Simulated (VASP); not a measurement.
Wanted: the native input for a VASP 6.6.1 run.

* Task: relaxation of cell and atoms
* Functional: PBE
* Potentials or basis: VASP PAW PBE potentials, release 64 (B, P)
* Cutoff: 600 eV
* k mesh: 12 × 12 × 6
* Occupations: gaussian, width 0.02 eV
* Spin: no spin polarisation
* Dipole correction: no
* Further INCAR settings: ALGO = Normal; EDIFF = 1e-07; IBRION = 2; EDIFFG = -0.005; NSW = 100; ISIF = 3

The structure of BP lies in POSCAR:

```
BP
1.0
    3.1883156361      0.0000000000      0.0000000000
   -1.5941578181      2.7611623362      0.0000000000
    0.0000000000      0.0000000000      5.2900735300
B P
2 2
Direct
    0.6666666700      0.3333333300      0.5004073400
    0.3333333300      0.6666666700      0.0004073400
    0.6666666700      0.3333333300      0.8745926600
    0.3333333300      0.6666666700      0.3745926600
```

Measurements of this composition are mostly on another form, of space group No. 216.

The input as run:

INCAR

```
PREC = Accurate
ENCUT = 600
EDIFF = 1E-7
ISMEAR = 0
SIGMA = 0.02
LREAL = False
LASPH = True
NELM = 100
ALGO = Normal
ISIF = 3
LWAVE = False
LCHARG = False
GGA = PE
IBRION = 2
NSW = 100
EDIFFG = -0.005
```

KPOINTS

```
Automatic mesh
0
Gamma
  12 12 6
```

Potentials or basis: VASP PAW PBE potentials, release 64 (B, P).

Run with:

```bash
$ cat potpaw_PBE.64/B/POTCAR potpaw_PBE.64/P/POTCAR > POTCAR
$ mpirun -np 1 vasp_std > vasp.out
```

It gave:

```
Relaxed volume                         : 11.75 Å³/atom
Relaxed cell                           : a = 3.198 Å, b = 3.198 Å, c = 5.303 Å, α = 90.00°, β = 90.00°, γ = 120.00°
Space group after relaxing (to 0.05 Å) : P6_3mc (No. 186)
Energy gained by relaxing              : 0.4 meV/atom
Ionic steps                            : 5
Pressure after relaxing                : 0.0 GPa
Largest force after relaxing           : 0.005 eV/Å
Band gap on the k mesh                 : 1.07 eV, indirect (least direct gap 2.74 eV)
```

It took 3.2 min on 1 thread of AMD EPYC 7R43 64-Core Processor (Zen 3) (shared host), peak memory 0.17 GiB.
